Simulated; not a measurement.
## Tuning gaps by epitaxial strain

Plane-wave DFT, PBE, scalar-relativistic PAW potentials, cutoff 420 eV, no spin-orbit coupling; no spin polarisation. Equal strain along a and b of the conventional cell, c and the atoms relaxed; gaps sought over the whole zone.

| crystal | strain: gap (eV) |
| --- | --- |
| AlN (P6_3mc) | -4.5 %: 4.438; -3.0 %: 4.410; -1.5 %: 4.333; +0.0 %: 4.034; +1.5 %: 3.735; +3.0 %: 3.445; +4.5 %: 3.168 |
| SnO (P4/nmm) | -6.0 %: 0.254; -4.0 %: 0.176; -2.0 %: 0.290; +0.0 %: 0.494; +2.0 %: 0.734; +4.0 %: 0.947; +6.0 %: 1.133 |
| BaTiO₃ (P4mm) | -4.5 %: 1.949; -3.0 %: 1.921; -1.5 %: 1.880; +0.0 %: 1.844; +1.5 %: 1.807; +3.0 %: 1.767; +4.5 %: 1.719 |
| AlP (F-43m) | -3.0 %: 1.367; -2.0 %: 1.458; -1.0 %: 1.547; +0.0 %: 1.632; +1.0 %: 1.526; +2.0 %: 1.426; +3.0 %: 1.331 |

What are the slopes on either side of zero strain, and why can they differ?

AlN (P6_3mc) -199 and -199; SnO (P4/nmm) +102 and +120; BaTiO₃ (P4mm) -24 and -25; AlP (F-43m) +85 and -106 meV per % (over the first step on the compressive side, then on the tensile side; a positive slope means the gap grows as the plane is stretched). The slope drops from the first side to the second in AlP (F-43m). The gap is the smallest distance between any valence top and conduction valley, so its slope drops where another pair takes over. In AlP (F-43m) the shear part of the strain lowers the cubic symmetry and splits a degenerate band edge or a set of equal valleys, and whichever member moves into the gap sets it on each side of zero. A crossing can only lower the slope, so where it rises, as in SnO (P4/nmm), the cause is curvature. Relaxations kept the strained cell's symmetry, so distortions at large strain weren't sought, and coherent films seldom hold more than 2 to 3 %. Splitting by shear is how strain cuts scattering and transport mass in Si and Ge channels; masses under strain weren't computed. The slope of one pair of band edges is as a rule more reliable than the Kohn–Sham gap, while the strain at which pairs cross shifts with the functional.

Spin-orbit coupling, left out, matters for the members with heavy elements.

Cost: about 23 core-minutes for the runs cited, on Arm Neoverse V1, Intel Xeon 6975P-C (Granite Rapids), Intel Xeon Platinum 8488C (Sapphire Rapids) and other processors (shared hosts).